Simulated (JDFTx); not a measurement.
# MoP (P-6m2) in JDFTx: equation of state, part 2 of 2

JDFTx 1.7.0 (patched build). The steps go on from the part before.

## 5. Equation of state, PBEsol, 14.35 Å³/atom

MoP.in

```
lattice \
    6.0905872997    -3.0452936498     0.0000000000 \
    0.0000000000     5.2746033255     0.0000000000 \
    0.0000000000     0.0000000000     6.0301160637
coords-type Lattice
ion Mo     0.0000000000     0.0000000000     0.0000000000 1
ion P      0.3333333333     0.6666666667     0.5000000000 1

ion-species pseudo/Mo.upf
ion-species pseudo/P.upf
elec-cutoff 40 320
elec-ex-corr gga-PBEsol
kpoint-folding 10 10 8
elec-smearing Fermi 0.0018374661
elec-n-bands 15
electronic-SCF nIterations 100 energyDiffThreshold 1e-09
electronic-minimize nIterations 30 energyDiffThreshold 1e-7
forces-output-coords Cartesian

dump-name run.$VAR
dump End Ecomponents EigStats BandEigs Kpoints Forces Stress ElecDensity Dtot KEdensity
```

Potentials or basis: PseudoDojo-SR-PBEsol-0.4.1-standard with smoothed tails.

Started as:

```bash
jdftx -c 1 -i MoP.in -o MoP.out
```

Log:

```text
*************** JDFTx 1.7.0 (patched build) ***************

Input parsed successfully to the following command list (including defaults):
[... the input with its defaults ...]

---------- Setting up symmetries ----------

Found 24 point-group symmetries of the bravais lattice
Found 12 space-group symmetries with basis
Applied RMS atom displacement 1.7582e-10 bohrs to make symmetries exact.

---------- Initializing the Grid ----------
R =
[      6.09059     -3.04529            0  ]
[            0       5.2746            0  ]
[            0            0      6.03012  ]
unit cell volume = 193.72
G =
[    1.03162   0.595607         -0  ]
[          0    1.19121          0  ]
[          0         -0    1.04197  ]
Minimum fftbox size, Smin = [  52  52  52  ]
Chosen fftbox size, S = [  54  54  54  ]

---------- Initializing tighter grid for wavefunction operations ----------
R =
[      6.09059     -3.04529            0  ]
[            0       5.2746            0  ]
[            0            0      6.03012  ]
unit cell volume = 193.72
G =
[    1.03162   0.595607         -0  ]
[          0    1.19121          0  ]
[          0         -0    1.04197  ]
Minimum fftbox size, Smin = [  36  36  36  ]
Chosen fftbox size, S = [  36  36  36  ]

---------- Exchange Correlation functional ----------
Initalized PBEsol GGA exchange.
Initalized PBEsol GGA correlation.

---------- Setting up pseudopotentials ----------
Width of ionic core gaussian charges (only for fluid interactions / plotting) set to 0

Reading pseudopotential file 'pseudo/Mo.upf':
  'Mo' pseudopotential, 'PBESOL' functional
  Generated using ONCVPSP code by D. R. Hamann
  14 valence electrons, 4 orbitals, 6 projectors, 1001 radial grid points, with lMax = 2
    4S    l: 0   occupation:  2.0   eigenvalue: -2.363064
    4P    l: 1   occupation:  6.0   eigenvalue: -1.413234
    4D    l: 2   occupation:  5.0   eigenvalue: -0.138516
    5S    l: 0   occupation:  1.0   eigenvalue: -0.151378
  Core radius for overlap checks: 1.35 bohrs.

Reading pseudopotential file 'pseudo/P.upf':
  'P' pseudopotential, 'PBESOL' functional
  Generated using ONCVPSP code by D. R. Hamann
  5 valence electrons, 2 orbitals, 6 projectors, 1001 radial grid points, with lMax = 2
    3S    l: 0   occupation:  2.0   eigenvalue: -0.511448
    3P    l: 1   occupation:  3.0   eigenvalue: -0.201377
  Core radius for overlap checks: 1.66 bohrs.

Initialized 2 species with 2 total atoms.

Folded 1 k-points by 10x10x8 to 800 k-points.

---------- Setting up k-points, bands, fillings ----------
Adding inversion symmetry to k-mesh for non-inversion-symmetric unit cell.
Reduced to 70 k-points under symmetry.
Computing the number of bands and number of electrons
Calculating initial fillings.
nElectrons:  19.000000   nBands: 15   nStates: 70

----- Setting up reduced wavefunction bases (one per k-point) -----
average nbasis = 2341.041 , ideal nbasis = 2340.769

---------- Setting up ewald sum ----------
Optimum gaussian width for ewald sums = 2.056506 bohr.
Real space sum over 1331 unit cells with max indices [  5  5  5  ]
Reciprocal space sum over 2197 terms with max indices [  6  6  6  ]

---------- Allocating electronic variables ----------
Initializing wave functions:  linear combination of atomic orbitals
Note: number of bands (15) exceeds available atomic orbitals (14)
Mo pseudo-atom occupations:   s ( 2 2 )  p ( 6 )  d ( 4 )
P pseudo-atom occupations:   s ( 2 )  p ( 3 )
	FillingsUpdate:  mu: +0.762691923  nElectrons: 19.000000
LCAOMinimize: Iter:   0  F: -74.9890082468172068  |grad|_K:  6.084e-03  alpha:  1.000e+00
	FillingsUpdate:  mu: +0.647719659  nElectrons: 19.000000
LCAOMinimize: Iter:   1  F: -75.0653558574300490  |grad|_K:  1.573e-03  alpha:  3.988e-01  linmin:  4.051e-01  cgtest: -1.097e+00
LCAOMinimize: 	Bad step direction: g.d > 0.
[... 12 lines of inner loops ...]
LCAOMinimize: Iter:   6  F: -75.0720962380305394  |grad|_K:  2.631e-07  alpha:  6.696e-01  linmin: -1.007e-03  cgtest:  1.397e-02
	FillingsUpdate:  mu: +0.670858184  nElectrons: 19.000000
LCAOMinimize: Iter:   7  F: -75.0720962385373838  |grad|_K:  3.733e-08  alpha:  9.306e-01  linmin:  2.923e-03  cgtest: -1.038e-02
LCAOMinimize: Converged (|Delta F|<1.000000e-06 for 2 iters).

-------- Electronic minimization -----------
Will mix electronic density at each iteration.
	FillingsUpdate:  mu: +0.670858184  nElectrons: 19.000000
	FillingsUpdate:  mu: +0.652247077  nElectrons: 19.000000
SCF: Cycle:  0   F: -75.163385465291597   dF: -9.129e-02   |Residual|: 8.753e-02   |deigs|: 1.329e-01
	FillingsUpdate:  mu: +0.635951999  nElectrons: 19.000000
SCF: Cycle:  1   F: -75.172365494560438   dF: -8.980e-03   |Residual|: 3.536e-02   |deigs|: 1.855e-02
	FillingsUpdate:  mu: +0.635842785  nElectrons: 19.000000
SCF: Cycle:  2   F: -75.172808323005711   dF: -4.428e-04   |Residual|: 1.558e-02   |deigs|: 1.477e-03
	FillingsUpdate:  mu: +0.634494078  nElectrons: 19.000000
SCF: Cycle:  3   F: -75.172855346998659   dF: -4.702e-05   |Residual|: 2.739e-03   |deigs|: 1.661e-03
	FillingsUpdate:  mu: +0.634797916  nElectrons: 19.000000
SCF: Cycle:  4   F: -75.172857315415513   dF: -1.968e-06   |Residual|: 4.980e-04   |deigs|: 3.798e-04
	FillingsUpdate:  mu: +0.634727070  nElectrons: 19.000000
SCF: Cycle:  5   F: -75.172857918045651   dF: -6.026e-07   |Residual|: 1.522e-04   |deigs|: 8.132e-05
	FillingsUpdate:  mu: +0.634718232  nElectrons: 19.000000
SCF: Cycle:  6   F: -75.172857993812414   dF: -7.577e-08   |Residual|: 3.313e-05   |deigs|: 5.321e-05
	FillingsUpdate:  mu: +0.634722424  nElectrons: 19.000000
SCF: Cycle:  7   F: -75.172858028846861   dF: -3.503e-08   |Residual|: 1.766e-05   |deigs|: 3.005e-05
	FillingsUpdate:  mu: +0.634723564  nElectrons: 19.000000
SCF: Cycle:  8   F: -75.172858036486900   dF: -7.640e-09   |Residual|: 8.951e-06   |deigs|: 2.349e-05
	FillingsUpdate:  mu: +0.634722593  nElectrons: 19.000000
SCF: Cycle:  9   F: -75.172858039795670   dF: -3.309e-09   |Residual|: 3.660e-06   |deigs|: 1.528e-05
	FillingsUpdate:  mu: +0.634723089  nElectrons: 19.000000
SCF: Cycle: 10   F: -75.172858040627318   dF: -8.316e-10   |Residual|: 2.943e-06   |deigs|: 7.117e-06
	FillingsUpdate:  mu: +0.634722991  nElectrons: 19.000000
SCF: Cycle: 11   F: -75.172858041036491   dF: -4.092e-10   |Residual|: 1.755e-06   |deigs|: 6.247e-06
SCF: Converged (|Delta E|<1.000000e-09 for 2 iters).

Setting wave functions to eigenvectors of Hamiltonian

# Stress tensor in Cartesian coordinates [Eh/a0^3]:
[  0.000112227            0            0  ]
[            0  0.000112227            0  ]
[            0            0  0.000153628  ]

# Ionic positions in lattice coordinates:
ion Mo  -0.000000000016667   0.000000000016667   0.000000000000000 1
ion P   0.333333333316667   0.666666666683333   0.500000000000000 1

# Forces in Cartesian coordinates:
force Mo   0.000000000000000  -0.000000000000000   0.000000000000000 1
force P   0.000000000000000   0.000000000000000   0.000000000000000 1

# Energy components:
   Eewald =      -63.2088257882661111
       EH =       12.4187070649815681
     Eloc =      -48.6305914567134181
      Enl =        9.5608336302947592
      Exc =      -12.3949749316088109
 Exc_core =        2.0809073523803736
       KE =       25.0012393511462285
-------------------------------------
     Etot =      -75.1727047777854267
       TS =        0.0001532632510613
-------------------------------------
        F =      -75.1728580410364913

IonicMinimize: Iter:   0  F: -75.172858041036491  |grad|_K:  3.443e-35
IonicMinimize: Converged (|grad|_K<1.000000e-04).

#--- Lowdin population analysis ---
# oxidation-state Mo -0.023
# oxidation-state P +0.171

Dumping 'run.eigStats' ...
	eMin: -1.610892 at state 0 ( [ +0.000000 +0.000000 +0.000000 ] spin 0 )
	HOMO: +0.632593 at state 18 ( [ +0.000000 +0.300000 +0.375000 ] spin 0 )
	mu  : +0.634723
	LUMO: +0.635909 at state 10 ( [ +0.000000 +0.200000 +0.000000 ] spin 0 )
	eMax: +1.034876 at state 65 ( [ +0.300000 +0.300000 +0.000000 ] spin 0 )
	HOMO-LUMO gap: +0.003316
	Optical gap  : +0.031002 at state 65 ( [ +0.300000 +0.300000 +0.000000 ] spin 0 )
Done!
```

Results:

* Free energy: -2045.5577 eV
* Pressure: -3.7 GPa
* Band gap on the k mesh: none (metal or under the smearing width)

## 6. Equation of state, PBEsol, 14.64 Å³/atom (volume scaled by 1.02)

MoP.in, as its differences from that of step 5:

```diff
@@ -1,5 +1,5 @@
 lattice \
-    6.0905872997    -3.0452936498     0.0000000000 \
-    0.0000000000     5.2746033255     0.0000000000 \
-    0.0000000000     0.0000000000     6.0301160637
+    6.1309234904    -3.0654617453     0.0000000000 \
+    0.0000000000     5.3095354913     0.0000000000 \
+    0.0000000000     0.0000000000     6.0700517710
 coords-type Lattice
```

Potentials or basis: PseudoDojo-SR-PBEsol-0.4.1-standard with smoothed tails.

Started as:

```bash
jdftx -c 1 -i MoP.in -o MoP.out
```

Results (log left out):

```
Free energy            : -2045.5367 eV
Pressure               : -8.0 GPa
Band gap on the k mesh : none (metal or under the smearing width)
```

## 7. Equation of state, PBEsol, 14.93 Å³/atom (volume scaled by 1.04)

MoP.in, as its differences from that of step 6:

```diff
@@ -1,5 +1,5 @@
 lattice \
-    6.1309234904    -3.0654617453     0.0000000000 \
-    0.0000000000     5.3095354913     0.0000000000 \
-    0.0000000000     0.0000000000     6.0700517710
+    6.1707357974    -3.0853678988     0.0000000000 \
+    0.0000000000     5.3440139606     0.0000000000 \
+    0.0000000000     0.0000000000     6.1094687961
 coords-type Lattice
```

Started as:

```bash
jdftx -c 1 -i MoP.in -o MoP.out
```

The run converged. Its results:

| Item | Value |
| --- | --- |
| Free energy | -2045.5012 eV |
| Pressure | -11.8 GPa |
| Band gap on the k mesh | none (metal or under the smearing width) |

## 8. Equation of state, PBEsol, 15.21 Å³/atom (volume scaled by 1.06)

MoP.in, as its differences from that of step 7:

```diff
@@ -1,5 +1,5 @@
 lattice \
-    6.1707357974    -3.0853678988     0.0000000000 \
-    0.0000000000     5.3440139606     0.0000000000 \
-    0.0000000000     0.0000000000     6.1094687961
+    6.2100409069    -3.1050204533     0.0000000000 \
+    0.0000000000     5.3780531838     0.0000000000 \
+    0.0000000000     0.0000000000     6.1483836591
 coords-type Lattice
```

Started as:

```bash
jdftx -c 1 -i MoP.in -o MoP.out
```

The run converged. Its results:

```yaml
Free_energy: -2045.4527 eV
Pressure: -15.2 GPa
Band_gap_on_the_k_mesh: none (metal or under the smearing width)
```

## 9. Equation of state, PBEsol

Potentials or basis: PseudoDojo-SR-PBEsol-0.4.1-standard with smoothed tails.

This step only gathers the single runs of the series.

What came out:

* Equilibrium volume: 14.13 Å³/atom
* Bulk modulus at fixed shape and positions: 242 GPa
* Pressure derivative of the bulk modulus: 4.4

Energy against volume, from the lowest point:
```
volume (Å³/atom)  energy (meV/atom)
          13.492              23.30
          13.779               6.61
          14.066               0.00
          14.353               2.41
          14.640              12.91
          14.927              30.65
          15.214              54.87
```

Caveat: the cell was scaled at fixed shape and fractional positions, which overstates the stiffness of a crystal with free parameters, most of all of layers and chains.
